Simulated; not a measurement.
# RbLuS₂O₈ — ⁸⁵Rb nuclear quadrupole resonance

Cell: a Materials Project structure (computed, not necessarily an observed phase).

```cif
data_RbLuS2O8
_symmetry_space_group_name_H-M 'P2/c'
_symmetry_Int_Tables_number 13
_cell_length_a 8.9052
_cell_length_b 5.1168
_cell_length_c 7.7148
_cell_angle_alpha 90.000
_cell_angle_beta 95.279
_cell_angle_gamma 90.000
loop_
_atom_site_label
_atom_site_type_symbol
_atom_site_symmetry_multiplicity
_atom_site_Wyckoff_symbol
_atom_site_fract_x
_atom_site_fract_y
_atom_site_fract_z
Rb Rb 2 f 0.5000 0.1886 0.7500
Lu Lu 2 e 0.0000 0.8954 0.2500
S S 4 g 0.7890 0.3210 0.3449
O9 O 4 g 0.1703 0.4070 0.7007
O10 O 4 g 0.6463 0.6828 0.9227
O11 O 4 g 0.0809 0.2041 0.0379
O14 O 4 g 0.2142 0.1486 0.3124
```

One atom of each set is listed.

Level of theory: DFT, r2SCAN, plane waves and PAW, scalar-relativistic, 500 eV cutoff, Γ-centred 3×5×3 k-points, Fermi–Dirac smearing 0.02 eV.

⁸⁵Rb: I = 5/2, Q = 276.0 mb (year-2017 value). Static lattice, zero field.

(1) The simulated lines lie at 3.27, 4.94 MHz. What are |C_Q|, η and |V_zz| at Rb?

Results:

(1) For I = 5/2 and η = 0 the lines are 3|C_Q|/20 and twice that; η pulls their ratio below 2. Here |C_Q| = 17.3 MHz, η = 0.52 and |V_zz| = 2.59 × 10²¹ V/m². The calculation gives V_zz positive; the lines don't show the sign. The site has 10 O at 3.02–3.15 Å.

The largest force is 0.5 eV/Å, so the atoms aren't at the calculated equilibrium and relaxing them would move these values. Without spin–orbit coupling (the program notes it for Rb) the gradients can shift by some per cent, and by up to a factor of two, as the program warns.

Hardware: 1 thread of Arm Neoverse V2 (aarch64; 8 cores open to the job, memory cap 2.5 GiB, no GPU), a shared host with a load of 0.8 a core. Wall time 2.3 min, CPU time 2.3 min, peak memory 1.6 GiB.
